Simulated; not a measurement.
Here is a calculation.

Contents of input.yaml:

```yaml
crystal:
  lattice:
    - [2.865, 0.0, 0.0]
    - [0.0, 4.645, 0.0]
    - [0.0, 0.0, 4.045]
  atoms:
    - { symbol: Ru, position: [0.5, 0.5, 0.1508] }
    - { symbol: Ru, position: [0.0, 0.0, 0.8492] }
    - { symbol: B, position: [0.5, 0.691, 0.639] }
    - { symbol: B, position: [0.5, 0.309, 0.639] }
    - { symbol: B, position: [0.0, 0.191, 0.361] }
    - { symbol: B, position: [0.0, 0.809, 0.361] }
hamiltonian:
  xc: pbesol
  pseudopotentials: { kind: paw }
  dispersion: d3bjatm
kpoints:
  mp_grid: { grid: [9, 6, 7] }
scf:
  occupations: { method: fermi_dirac, width: 0.05 }
output:
  forces: true
  stress: true
  eigenvalues: true
relax:
  f_tol: 0.01
  max_steps: 40
  cell: { stress_tol: 0.05 }
```

Potentials or basis: built-in PAW.

Run with:

```sh
$ dft run input.yaml --threads 2 --pin off --max-ram 5632MiB --backend cpu --events-out ev --progress --plain --runs-dir out
```

Question: Predict the relaxed volume.

Answer: 8.71 Å³/atom.

Question: What does it give for the relaxed cell?

Answer: a = 2.833 Å, b = 4.602 Å, c = 4.011 Å, α = 90.00°, β = 90.00°, γ = 90.00°.

Final structure:
```yaml
crystal:
  lattice:
    - [2.83288, 0.00000, 0.00000]
    - [0.00000, 4.60211, 0.00000]
    - [0.00000, 0.00000, 4.01054]
  atoms:
    - { symbol: Ru, position: [0.50000, 0.50000, 0.15040] }
    - { symbol: Ru, position: [0.00000, 0.00000, 0.84960] }
    - { symbol: B, position: [0.50000, 0.69577, 0.63724] }
    - { symbol: B, position: [0.50000, 0.30423, 0.63724] }
    - { symbol: B, position: [0.00000, 0.19577, 0.36276] }
    - { symbol: B, position: [0.00000, 0.80423, 0.36276] }
```

Caveat: pairwise dispersion overbinds metals, which lowers pressure and volume; the PAW data sets come from PBE, with cores solved anew for the run's functional, which leaves a small shift of forces and pressure.

Run time: the run behind this (6 atoms in its input) needed 2.1 min of wall time on 2 threads of Intel Xeon at 2.5 GHz (Skylake/Cascade Lake), with a peak memory of 0.44 GiB. The host was shared, so the time is rough. The program was a development build.
